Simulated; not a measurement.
NiI2 under changes of volume

One of the cells (28.618 Å³/atom); the others are scaled copies at fixed shape and fractional positions:

```
I Ni
1.0
     1.94600    1.12352    6.54467
    -1.94600    1.12352    6.54467
     0.00000   -2.24705    6.54467
I Ni
2 1
Direct
  0.75000 0.75000 0.75000
  0.25000 0.25000 0.25000
  0.00000 0.00000 0.00000
```

| Item | Value |
| --- | --- |
| Program | unnamed code |
| Functional | PBE |
| Potentials or basis | all-electron LAPW, scalar-relativistic |
| Cutoff | 243 eV (chosen from the basis error) |
| Basis error allowed | 0.001 eV/atom |
| k mesh | 8 × 8 × 8 |
| Occupations | fermi-dirac, width 0.05 eV |
| Spin | collinear spin, ferromagnetic start |
| Starting moments | [0.0, 0.0, 1.0] μB |

| volume (Å³/atom) | energy over the lowest point (meV/atom) | pressure (GPa) | moment (μB per cell) | largest force (eV/Å) |
| --- | --- | --- | --- | --- |
| 26.901 | 12.36 | 2.5 | 1.90 | 0.551 |
| 27.473 | 4.95 | 1.5 | 1.93 | 0.642 |
| 28.046 | ? | ? | ? | ? |
| 28.618 | 0.00 | -0.2 | 1.96 | 0.800 |
| 29.191 | 1.81 | -0.9 | 1.97 | 0.869 |
| 29.763 | 6.12 | -1.6 | 1.98 | 0.931 |
| 30.335 | 12.66 | -2.1 | 1.99 | 0.987 |

**Question.** What does the run at 28.046 Å³/atom give?

**Answer.** Energy over the lowest point 0.94 meV/atom; pressure 0.6 GPa; moment 1.95 μB per cell; largest force 0.725 eV/Å.

Worked out: A Birch-Murnaghan fit of order 3 (a polynomial in V^(-2/3)) to the other rows has its minimum at 28.52 Å³/atom with B0 = V·E''(V) = 39 GPa and B' = 4.2 at fixed shape and positions, which overstates the stiffness. It gives 0.94 meV/atom at 28.046 Å³/atom, against the run's 0.94, and -dE/dV = 0.7 GPa, against 0.6. A parabola through the other rows of the moment, of slope 0.0302 μB per Å³/atom there, gives 1.94 μB, against the run's 1.95.

Energies are extrapolated to zero smearing.

Time and hardware: 7 timed runs behind this (PBE single point; inputs of 3 atoms) needed 51 to 60 s of wall time each (median 53 s), on 4 threads of Intel Xeon at 2.7 GHz. Launch command: `dft run input.yaml --threads 4 --pin off --max-ram 12288MiB --backend cpu --events-out ev --progress --plain --runs-dir out`. The hosts were shared, and the program was a development build.
